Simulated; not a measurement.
Structure: a 4-atom cell of Li3Sb started from a crystallographic database, at its r2SCAN minimum. Space group Fm-3m (No. 225), cubic; conventional cell a = 6.543 Å, 17.51 Å³ an atom. Li has 4 Li at 2.83 Å and 4 Sb at 2.83 Å; Li has 8 Li at 2.83 Å and 6 Sb at 3.27 Å; Sb has 14 Li at 2.83–3.27 Å.

```
Li Sb
1.0
     0.00000    3.27146    3.27146
     3.27146    0.00000    3.27146
     3.27146    3.27146    0.00000
Li Sb
3 1
Direct
  0.25000 0.25000 0.25000
  0.75000 0.75000 0.75000
  0.50000 0.50000 0.50000
  0.00000 0.00000 0.00000
```

3 runs of a plane-wave code on this cell differ in the functional (and in the settings that go with it). Levels are in eV from each run's valence top; v1 is the last filled band, c1 the first empty one.

Run A, mean stress 0.0 GPa (compression positive):

| point | v2 | v1 | c1 | c2 |
| --- | --- | --- | --- | --- |
| Γ | 0.00 | 0.00 | 3.01 | 3.41 |
| X | -2.20 | -2.20 | 1.10 | 3.43 |
| U | -3.02 | -1.81 | 1.94 | 4.86 |

Run B, mean stress -2.4 GPa (compression positive):

| point | v2 | v1 | c1 | c2 |
| --- | --- | --- | --- | --- |
| Γ | -0.01 | -0.01 | 2.25 | 2.97 |
| X | -2.17 | -2.17 | 0.73 | 3.09 |
| U | -2.93 | -1.79 | 1.52 | 4.38 |

Run C, mean stress -0.4 GPa (compression positive):

| point | v2 | v1 | c1 | c2 |
| --- | --- | --- | --- | --- |
| Γ | -0.02 | -0.02 | 3.64 | 4.20 |
| X | -2.44 | -2.44 | 1.79 | 4.25 |
| U | -3.35 | -2.01 | 2.67 | 5.72 |

Problem. Match the runs to LDA, r2SCAN, PBE0.

Solution. A is r2SCAN, B is LDA, C is PBE0. In order of the gap: LDA 0.73, r2SCAN 1.10, PBE0 1.79 eV. The stress vanishes for r2SCAN, which relaxed the cell.

The values are computed, spin-unpolarised, and not measurements.

No spin-orbit coupling is included; it can move band edges with weight on the heavy atoms by tenths of an eV.

The program warns that its thresholds are loose for a hybrid's stress.

Wall-clock times with 4 atoms in the input: LDA single point, 1.4 s; PBE band structure, 2 s; PBE relaxation, 2.1 s; r2SCAN single point, 3.4 s; r2SCAN relaxation, 4.6 s; PBE0 single point, 84 s. They ran on 2 threads of Arm Neoverse V2. Launch command: `dft run input.yaml --threads 2 --pin off --max-ram 2211MiB --backend cpu --events-out ev --progress --plain --runs-dir out`. The times give a sense of scale, and aren't a controlled comparison. The hosts were shared, so the times are rough. The program was a development build.
